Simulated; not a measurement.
# Ni3Sn (Fm-3m): reference runs

Reference runs on Ni3Sn: the cell as given and a disturbed copy.

Program: an electronic-structure code. These are calculated values, not measurements. Logs are shortened: lines on timing, memory, paths and dates and some standing lists are left out, and cuts for length are marked.

**1. The crystal as given**

It takes space group Fm-3m (No. 225, cubic). The conventional cell has a = 5.980 Å, b = 5.980 Å, c = 5.980 Å, α = 90.00°, β = 90.00°, γ = 90.00°. Sn (site symmetry m-3m) is surrounded by 8 Ni at 2.59 Å. Ni (site symmetry -43m) has 4 Sn at 2.59 Å and 4 Ni at 2.59 Å as nearest neighbours. Around Ni (site symmetry m-3m) lie 8 Ni at 2.59 Å.

**2. Single point, PBE, collinear spin, ferromagnetic start**

Input file input.yaml:

```yaml
crystal:
  lattice:
    - [0.0, 2.99, 2.99]
    - [2.99, 0.0, 2.99]
    - [2.99, 2.99, 0.0]
  atoms:
    - { symbol: Sn, position: [0.0, 0.0, 0.0] }
    - { symbol: Ni, position: [0.75, 0.75, 0.75], spin: 1.0 }
    - { symbol: Ni, position: [0.25, 0.25, 0.25], spin: 1.0 }
    - { symbol: Ni, position: [0.5, 0.5, 0.5], spin: 1.0 }
hamiltonian:
  xc: pbe
  pseudopotentials: { kind: paw }
magnetization:
  spin_polarized: true
kpoints:
  mp_grid: { grid: [8, 8, 8] }
scf:
  occupations: { method: fermi_dirac, width: 0.05 }
output:
  forces: true
  stress: true
  eigenvalues: true
  write_density: true
  write_potential: true
  elf: true
  volumetric_format: npy
```

Potentials or basis: built-in PAW.

Started as:

```
dft run input.yaml --threads 2 --pin off --max-ram 5120MiB --backend cpu --events-out ev --progress --plain --runs-dir out
```

Log:

```text
Warning: RAYON_NUM_THREADS=2 ignored (pool sized by the plan → 2); use --threads N
Engine: dft, aarch64-unknown-linux-gnu
Pseudopotentials: kind: paw
Pseudopotential: Sn, paw, valence charge 14, recommended cutoff 420 eV (normal), Sn.paw
Pseudopotential: Ni, paw, valence charge 18, recommended cutoff 420 eV (normal), Ni.paw
Functional definition: PBE
  parameter kappa = 0.804
  parameter beta = 0.06672455060314922
  exchange = pbe_x(kappa = kappa, mu = beta*pi^2/3)
  correlation = pbe_c(beta = beta)
Crystal: 4 atoms, lattice volume = 53.462 Å³
Basis set: ecut = 420 eV, 1037 PW (Γ), exchange–correlation on 60×60×60 points (8 copies of the dense FFT grid, shifted against one another)
Bands: 43, of which v1, the nominal top of the filled ones, is band 34 counted from 1 (33 counted from 0)
Symmetry: 48 space group operations
Space group: Fm-3m (ITA 225), of the structure as read, at distance tolerance 3.8e-5 Å
Magnetic group: BNS 225.116 (UNI 1618), of the structure as read, at distance tolerance 3.8e-5 Å
k-points: 29 of 512
Non-local potential: Sn, projectors of the file, l = 0: 2, l = 1: 2, l = 2: 2, l = 3: 2
Non-local potential: Ni, projectors of the file, l = 0: 3, l = 1: 2, l = 2: 3, l = 3: 1
PAW form: soft (Blöchl's): semilocal exchange-correlation on the pseudo side does not see the compensation charge
PAW one-centre angular grid: Sn, 590 points (default); XC on 64 Gauss nodes
PAW one-centre angular grid: Ni, 590 points (default); XC on 64 Gauss nodes
Initial density: superposition of atomic densities (chi_scale 0.1, normalization cell)
Starting moments: Σ|m| = 3 μB on 3 of 4 sites
Initial wavefunctions: pseudopotential atomic-orbital guess
Functional: x = pbe(κ = 0.804, μ = 0.2195149727645171), c = pbe(β = 0.06672455060314922)
[... 21 lines left out ...]
SCF converged after 14 iterations
Magnetization: 0.0000 μB (34.0000 up, 34.0000 down)
Absolute magnetization: 0.0000 μB (∫|ρ↑−ρ↓|, with the PAW one-centre terms)
Spin contamination: 0.0000 ħ² per cell (⟨S²⟩ above its minimum at these occupations)
Per-site moments (μB) at R_I (Å): [(2.3024115884485652e-9, 1.068134082392632), (6.722932150176612e-7, 1.068134082392632), (6.722932150236864e-7, 1.068134082392632), (3.798834641156038e-6, 1.068134082392632)]
Free energy (F): -23543.856341 eV
Harris-Foulkes:  -23543.856341 eV  (|F-HF|=4.88e-9)
Internal energy: -23543.826452 eV  (E = F + TS)
E sigma→0 (E₀):  -23543.841396 eV
Entropy (-TS):   -0.029890 eV (-7.472 meV/atom)
Fermi energy:    16.772119 eV
--- Per-component energies (eV) ---
  E_band       = -905.172500
  E_kinetic    = 1041.547437
  E_local      = -11778.017265  (includes V_loc(G=0)·N_el)
  E_nonlocal   = 1893.316866
  E_hartree    = 5164.845821
  E_xc         = -634.923891
  E_vxc        = -421.941581  (∫ρ·V_xc dr)
  E_paw        = -9047.119911  (= ΣΔE_a)
  E_vpaw       = -1969.779855  (= ΣTr[D̂ρ^β])
  E_aug_tail   = 0.001525  (compensation charges beyond the density's cutoff)
  E_ewald      = -10183.477033
  E_smearing   = -0.029890  (= −TS)
  E_closure    = -0.000000  (closes the sum)
  Σ components = -23543.856341   (vs F -23543.856341, Δ=0.00e0)
--- Forces (eV/Å), atoms counted from 1 ---
  atom   1  Sn    -0.00000000     0.00000000    -0.00000000
  atom   2  Ni    -0.00000000    -0.00000000    -0.00000000
  atom   3  Ni     0.00000000     0.00000000     0.00000000
  atom   4  Ni     0.00000000    -0.00000000    -0.00000000
  max |Σ_I F_I| component: 1.85e-17 eV/Å
--- Stress (GPa, compression-positive) ---
       -3.187914       0.000000       0.000000
        0.000000      -3.187914      -0.000000
        0.000000      -0.000000      -3.187914
  P = ⅓ Tr σ = -3.1879 GPa (-31.879 kbar)
--- Band table (eV; the first three rows and the last of 58) ---
  k-point 0 ↑: bands = ["-86.0447", "-86.0420", "-85.8022", "-46.4701", "-46.4701", "-46.4701", "-46.4616", "-46.4616", "-46.4616", "-46.2138", "-46.2138", "-46.2138", "-4.4960", "-4.4960", "-4.4960", "-4.4392", "-4.4392", "5.8013", "13.3973", "13.3973", "13.3973", "13.9002", "13.9002", "14.7789", "14.7789", "14.7789", "15.9591", "15.9591", "15.9591", "16.1467", "16.1467", "16.2233", "16.2233", "20.0073", "20.7238", "20.7238", "20.7238", "21.8329", "21.8329", "21.8329", "23.1633", "23.5341", "23.5341"]
  k-point 1 ↑: bands = ["-86.0445", "-86.0421", "-85.8023", "-46.4706", "-46.4699", "-46.4699", "-46.4619", "-46.4619", "-46.4609", "-46.2140", "-46.2137", "-46.2137", "-4.4960", "-4.4944", "-4.4944", "-4.4385", "-4.4385", "5.9977", "13.1338", "13.3664", "13.3664", "14.0147", "14.0147", "14.7320", "14.7513", "14.7513", "15.7273", "15.8340", "15.8340", "16.1885", "16.1885", "16.2112", "16.2112", "18.9507", "20.3743", "20.3743", "20.4830", "22.0594", "22.0594", "22.2309", "23.3639", "23.6172", "23.6172"]
  k-point 2 ↑: bands = ["-86.0442", "-86.0423", "-85.8024", "-46.4707", "-46.4695", "-46.4695", "-46.4627", "-46.4627", "-46.4605", "-46.2145", "-46.2133", "-46.2133", "-4.4964", "-4.4908", "-4.4908", "-4.4366", "-4.4366", "6.5688", "12.2795", "13.3373", "13.3373", "14.2482", "14.2482", "14.5249", "14.7016", "14.7016", "15.4015", "15.6018", "15.6018", "16.1566", "16.1566", "16.2298", "16.2298", "17.6458", "19.9975", "19.9975", "20.1789", "21.6257", "21.6257", "22.6578", "24.1707", "24.6998", "24.6998"]
  k-point 28 ↓: bands = ["-86.0431", "-86.0431", "-85.8026", "-46.4777", "-46.4717", "-46.4672", "-46.4672", "-46.4566", "-46.4566", "-46.2144", "-46.2144", "-46.2115", "-4.4931", "-4.4931", "-4.4738", "-4.4433", "-4.4285", "8.8182", "11.7293", "11.7293", "12.6060", "14.0719", "14.5215", "14.5215", "14.6903", "15.0250", "15.0250", "15.3015", "15.5469", "16.0365", "16.1063", "16.1353", "16.1353", "16.4239", "16.4239", "16.4856", "22.3453", "22.7796", "23.2756", "23.2756", "28.9858", "28.9858", "29.7599"]
```

v_z.tsv:

```text
# z_ang	v_es[eV]	v_tot_up[eV]	v_tot_dn[eV]
# format = dft-planar-average/11
# xc	pbe
# density_cutoff_ev	1680
# datasets	Sn=:simpson_from_first_knot:soft	Ni=:simpson_from_first_knot:soft
# lattice	0.000000000	2.990000000	2.990000000
# lattice	2.990000000	0.000000000	2.990000000
# lattice	2.990000000	2.990000000	0.000000000
# sites	4
# site	50	0.000000000	0.000000000	0.000000000
# site	28	4.485000000	4.485000000	4.485000000
# site	28	1.495000000	1.495000000	1.495000000
# site	28	2.990000000	2.990000000	2.990000000
0.000000	1.418440e1	8.979695e-1	8.979695e-1
0.140950	1.368094e1	4.207395e-1	4.207395e-1
0.281900	1.238673e1	-7.881988e-1	-7.881989e-1
0.422850	1.071137e1	-2.299914e0	-2.299914e0
0.563800	9.066080e0	-3.697330e0	-3.697331e0
0.704750	7.811235e0	-4.658411e0	-4.658411e0
[... 22 lines left out ...]
3.946599	1.238673e1	-7.881988e-1	-7.881989e-1
4.087549	1.368094e1	4.207395e-1	4.207395e-1
```

Run time: 6.4 s. Hardware: 2 threads of Arm Neoverse V2, shared host; peak memory 0.45 GiB.

What came out:

| Quantity | Value |
| --- | --- |
| Free energy | -23543.8563 eV |
| Pressure | -3.2 GPa |
| Band gap on the k mesh | none (metal or under the smearing width) |
| Net moment | 0.00 μB per cell |
| Absolute moment | 0.00 μB per cell |

Caveat: the starting moments weren't kept.

**3. Single point, PBE, collinear spin, ferromagnetic start (atoms moved at random, drawn with an rms of 0.05 Å)**

input.yaml, as its differences from that of step 2:

```diff
@@ -6,6 +6,6 @@
   atoms:
-    - { symbol: Sn, position: [0.0, 0.0, 0.0] }
-    - { symbol: Ni, position: [0.75, 0.75, 0.75], spin: 1.0 }
-    - { symbol: Ni, position: [0.25, 0.25, 0.25], spin: 1.0 }
-    - { symbol: Ni, position: [0.5, 0.5, 0.5], spin: 1.0 }
+    - { symbol: Sn, position: [0.005956, 0.005194, -0.017885] }
+    - { symbol: Ni, position: [0.742104, 0.756215, 0.764544], spin: 1.0 }
+    - { symbol: Ni, position: [0.246527, 0.259384, 0.245498], spin: 1.0 }
+    - { symbol: Ni, position: [0.510376, 0.502278, 0.489656], spin: 1.0 }
 hamiltonian:
```

Potentials or basis: built-in PAW.

Started as:

```
dft run input.yaml --threads 2 --pin off --max-ram 5120MiB --backend cpu --events-out ev --progress --plain --runs-dir out
```

Log:

```text
Warning: RAYON_NUM_THREADS=2 ignored (pool sized by the plan → 2); use --threads N
[... 2 set-up lines as earlier in the session ...]
[... 85 lines left out ...]
  k-point 1 ↑: bands = ["-86.0498", "-86.0441", "-85.8064", "-46.4830", "-46.4821", "-46.4745", "-46.4632", "-46.4628", "-46.4546", "-46.2337", "-46.2134", "-46.2058", "-4.4985", "-4.4961", "-4.4948", "-4.4401", "-4.4396", "5.9949", "13.1569", "13.3446", "13.3465", "14.0068", "14.0158", "14.7234", "14.7413", "14.7426", "15.6814", "15.8282", "15.8439", "16.1856", "16.1919", "16.2097", "16.2149", "18.9527", "20.3402", "20.3536", "20.5366", "22.0186", "22.0546", "22.2352", "23.3867", "23.6637", "23.6726"]
  k-point 2 ↑: bands = ["-86.0497", "-86.0442", "-85.8065", "-46.4832", "-46.4822", "-46.4745", "-46.4634", "-46.4624", "-46.4549", "-46.2344", "-46.2129", "-46.2053", "-4.4984", "-4.4926", "-4.4913", "-4.4383", "-4.4378", "6.5630", "12.3099", "13.3144", "13.3159", "14.2361", "14.2465", "14.4789", "14.6788", "14.6804", "15.3961", "15.5942", "15.6168", "16.1523", "16.1606", "16.2468", "16.2552", "17.6651", "19.9903", "20.0205", "20.1833", "21.5834", "21.6196", "22.6441", "24.1756", "24.7230", "24.7343"]
  k-point 259 ↓: bands = ["-86.0495", "-86.0443", "-85.8067", "-46.4832", "-46.4810", "-46.4726", "-46.4655", "-46.4649", "-46.4545", "-46.2326", "-46.2126", "-46.2067", "-4.5003", "-4.4883", "-4.4872", "-4.4349", "-4.4342", "8.0502", "10.1452", "13.3403", "13.3529", "14.3981", "14.4699", "14.4976", "14.7528", "14.7704", "15.2155", "15.2465", "15.2982", "16.0488", "16.1097", "16.1845", "16.1888", "16.3862", "19.7997", "19.8992", "20.0463", "20.6337", "20.8071", "22.5602", "28.3071", "28.4733", "28.4844"]
```

v_z.tsv:

```text
# z_ang	v_es[eV]	v_tot_up[eV]	v_tot_dn[eV]
# format = dft-planar-average/11
# xc	pbe
# density_cutoff_ev	1680
# datasets	Sn=:simpson_from_first_knot:soft	Ni=:simpson_from_first_knot:soft
# lattice	0.000000000	2.990000000	2.990000000
# lattice	2.990000000	0.000000000	2.990000000
# lattice	2.990000000	2.990000000	0.000000000
# sites	4
# site	50	-0.037946090	-0.035667710	0.033338500
# site	28	4.547069410	4.504877520	4.479973810
# site	28	1.509597180	1.471154750	1.512673890
# site	28	2.965882660	2.990095680	3.027835460
0.000000	1.374200e1	3.277498e-1	3.277486e-1
0.140950	1.316995e1	-9.698995e-2	-9.699103e-2
0.281900	1.183149e1	-1.247368e0	-1.247368e0
0.422850	1.021090e1	-2.641624e0	-2.641624e0
0.563800	8.740466e0	-3.840347e0	-3.840346e0
0.704750	7.731220e0	-4.561798e0	-4.561798e0
[... 22 lines left out ...]
3.946599	1.206551e1	-1.435946e0	-1.435947e0
4.087549	1.330802e1	-1.918990e-1	-1.919000e-1
```

It took 99 s on 2 threads of Arm Neoverse V2, shared host; peak memory 1 GiB.

What came out:

```yaml
Free_energy: -23543.8121 eV
Pressure: -2.7 GPa
Largest_force: 0.693 eV/Å
Band_gap_on_the_k_mesh: none (metal or under the smearing width)
Net_moment: 0.00 μB per cell
Absolute_moment: 0.00 μB per cell
```

Forces on the atoms (eV/Å):
```
Sn   0.618  0.276 -0.146
Ni  -0.510 -0.207  0.152
Ni  -0.338 -0.051  0.140
Ni   0.229 -0.019 -0.146
```

Stress tensor (GPa, compression positive):
```
-2.88  0.10  0.07
 0.10 -2.53  0.29
 0.07  0.29 -2.55
```

Caveat: the starting moments weren't kept.
